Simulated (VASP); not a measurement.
Runs of VASP 6.6.1 on YCu. It takes space group Pm-3m (No. 221, cubic). Conventional cell: a = 3.458 Å, b = 3.458 Å, c = 3.458 Å, α = 90.00°, β = 90.00°, γ = 90.00°. Around Y (site symmetry m-3m) lie 8 Cu at 2.99 Å. Cu (site symmetry m-3m) is surrounded by 8 Y at 2.99 Å. The cell comes from a database or a generator and needn't be the stable form of this composition.

```csv
potentials or basis,smearing,other keys,gap on the mesh (eV),pressure (GPa),relaxed volume (Å³/atom)
"VASP PAW PBE potentials, release 64 (Y_sv, Cu)",gaussian 0.1 eV,ISMEAR = 0; SIGMA = 0.1; EDIFF = 1e-05,none,0.0,21.03
"VASP PAW PBE potentials, release 64 (Y_sv_GW, Cu_GW)",fermi-dirac 0.05 eV,-,none,-0.1,20.96
"VASP PAW PBE potentials, release 64 (Y_sv, Cu)",fermi-dirac 0.05 eV,-,none,0.0,21.11
"VASP PAW PBE potentials, release 64 (Y_sv_GW, Cu_sv_GW)",fermi-dirac 0.05 eV,-,none,0.0,(a)
```

Alike in all rows: task relaxation of cell and atoms; level PBE; no spin polarisation; cell relaxed; k mesh 8 × 8 × 8; cutoff (eV) 600.

Q: Fill in the values left out.

A: (a) 20.70.

A k mesh can miss the band edges, and the runs leave out spin-orbit coupling on Y.

A gap of «none» marks a metal or a gap under the smearing width.

The runs don't all hold the same shells in valence.

Timing: 4 timed runs behind this (PBE cell relaxation; inputs of 2 atoms) took 32 to 78 s of wall time each, on one MPI rank of Intel Xeon Platinum 8488C (Sapphire Rapids). Launch command: `mpirun -np 1 vasp_std > vasp.out`. The hosts were shared, so the times are rough.
